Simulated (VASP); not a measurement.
# KCl: how does this run end? (surface energy)

KCl, slab, 6 atoms in the cell. PBE; PAW potentials K_sv, Cl (PBE set).

INCAR.step1:
```
SYSTEM = KCl
PREC = Accurate
ENCUT = 340
EDIFF = 1E-6
ISMEAR = 0
SIGMA = 0.05
LREAL = .FALSE.
LASPH = .TRUE.
ALGO = Normal
NELM = 120
LWAVE = .FALSE.
LCHARG = .FALSE.
GGA = PE
KPAR = 4
```

INCAR.step2, as INCAR.step1 but for:
```
- EDIFF = 1E-6
+ EDIFF = 1E-7
+ LVHAR = .TRUE.
+ LVACPOTAV = .TRUE.
+ LDIPOL = .TRUE.
+ IDIPOL = 3
+ DIPOL = 0.5 0.5 0.5
+ AMIN = 0.01
```

KPOINTS.step1:
```
Automatic mesh
0
Gamma
  4 4 17
  0 0 0
```

KPOINTS.step2:
```
Automatic mesh
0
Gamma
  4 4 1
  0 0 0
```

POSCAR.step1:
```
KCl
1.0
    4.5145473002      0.0000000000      0.0000000000
    0.0000000000      4.5145473002      0.0000000000
    2.2572736501      2.2572736501      3.1922670100
K Cl
1 1
Direct
    0.0000000000      0.0000000000      0.0000000000
    0.5000000000      0.5000000000      0.0000000000
```

POSCAR.step2:
```
KCl
1.0
    4.5145473002      0.0000000000      0.0000000000
    0.0000000000      4.5145473002      0.0000000000
    0.0000000000      0.0000000000      8.3845340189
K Cl
3 3
Direct
    0.2500000000      0.2500000000      0.1192672124
    0.7500000000      0.7500000000      0.5000000000
    0.2500000000      0.2500000000      0.8807327876
    0.7500000000      0.7500000000      0.1192672124
    0.2500000000      0.2500000000      0.5000000000
    0.7500000000      0.7500000000      0.8807327876
```

Commands (each step's output is kept before the next begins):
```
cat potpaw_PBE.64/K_sv/POTCAR potpaw_PBE.64/Cl/POTCAR > POTCAR
cp INCAR.step1 INCAR
cp KPOINTS.step1 KPOINTS
cp POSCAR.step1 POSCAR
mpirun -np 4 vasp_std > vasp.out
rm WAVECAR CHG
cp INCAR.step2 INCAR
cp KPOINTS.step2 KPOINTS
cp POSCAR.step2 POSCAR
mpirun -np 4 vasp_std > vasp.out
```

## Answer

The run ends normally, but its results are wrong: surface energy, atoms not relaxed 4.209 in place of 0.120 J/m²; face levels off by up to 6.699 eV.

Cause: vacuum far too thin (2 Å).

Vacuum (Å): 2 becomes 12.

Changes that mend it:
```
(POSCAR.step2)
-    0.0000000000      0.0000000000      8.3845340189
+    0.0000000000      0.0000000000     18.3845340189
-    0.2500000000      0.2500000000      0.1192672124
+    0.2500000000      0.2500000000      0.3263612770
-    0.2500000000      0.2500000000      0.8807327876
-    0.7500000000      0.7500000000      0.1192672124
+    0.2500000000      0.2500000000      0.6736387230
+    0.7500000000      0.7500000000      0.3263612770
-    0.7500000000      0.7500000000      0.8807327876
+    0.7500000000      0.7500000000      0.6736387230
```

The working inputs serve as the yardstick here. Their own meshes and cutoffs needn't be converged.

Time and hardware: 3 timed runs behind this took 24 s to 19 min of wall time each, on 4 MPI ranks of Intel Xeon Platinum 8259CL (Skylake/Cascade Lake). For example: PBE relaxation, 19 min. The hosts were shared, so the times are rough.
